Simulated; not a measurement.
TiAs:

```xyz
4
Lattice="3.6802 0.0000 0.0000 -1.8401 3.1871 0.0000 0.0000 0.0000 6.0237" Properties=species:S:1:pos:R:3 pbc="T T T"
As    0.0000    2.1248    1.5059
As    1.8401    1.0624    4.5178
Ti    0.0000    0.0000    0.0000
Ti    0.0000    0.0000    3.0118
```

The cell is a database's computed one.

Program: an electronic-structure code. Alike in all runs: potentials or basis built-in PAW; cell as given; k mesh 8 × 8 × 5.

**Question.** Order these runs on this cell by their pressure, lowest first.
A. level PBEsol+U; spin off; U Ti d U = 8 eV; cutoff (eV) 420; smearing fermi-dirac 0.05 eV; points for each segment of the path 14; hubbard projectors ortho-atomic (the default); double counting fll (the default)
B. level r2SCAN+U; spin off; U Ti d U = 1 eV; cutoff (eV) 500; smearing fermi-dirac 0.05 eV; hubbard projectors ortho-atomic (the default); double counting fll (the default)
C. level PBEsol; spin SOC, no magnetisation; cutoff (eV) 420; smearing fermi-dirac 0.05 eV; points for each segment of the path 14
D. level r2SCAN+U; spin off; U Ti d U = 8 eV; cutoff (eV) 500; smearing fermi-dirac 0.05 eV; hubbard projectors ortho-atomic (the default); double counting fll (the default)
E. level PBEsol+D3(BJ); spin off; cutoff (eV) 420; smearing fermi-dirac 0.02 eV; points for each segment of the path 14

**Answer.** E (-8.3 GPa), C (-3.5 GPa), B (0.9 GPa), A (11.2 GPa), D (15.4 GPa).

Caveats: the PAW data sets come from PBE, with cores solved anew for the run's functional, which leaves a small shift of forces and pressure; U without spin polarisation on a metal has little footing (some runs); the U is typed as a test and isn't derived for this compound (some runs); the density of states is complete only up to the lowest level of the last band computed (some runs); pairwise dispersion overbinds metals, which lowers pressure and volume (some runs).

Not every run made on this cell is shown here.

Run times: 5 timed runs behind this (inputs of 4 atoms) needed 9.3 to 40 s of wall time each (median 16 s), on 1 to 2 threads of various Arm Neoverse and Intel Xeon processors. Among them: PBEsol+U band structure, 9.3 s on 2 threads; PBEsol+D3(BJ) band structure, 9.6 s on one thread; PBEsol band structure with spin-orbit coupling, 40 s on 2 threads. Launch command of the longest: `dft run input.yaml --threads 2 --pin off --max-ram 5632MiB --backend cpu --events-out ev --progress --plain --runs-dir out`. Each time covers all that its run computed. The hosts were shared with other jobs. The program was a development build.
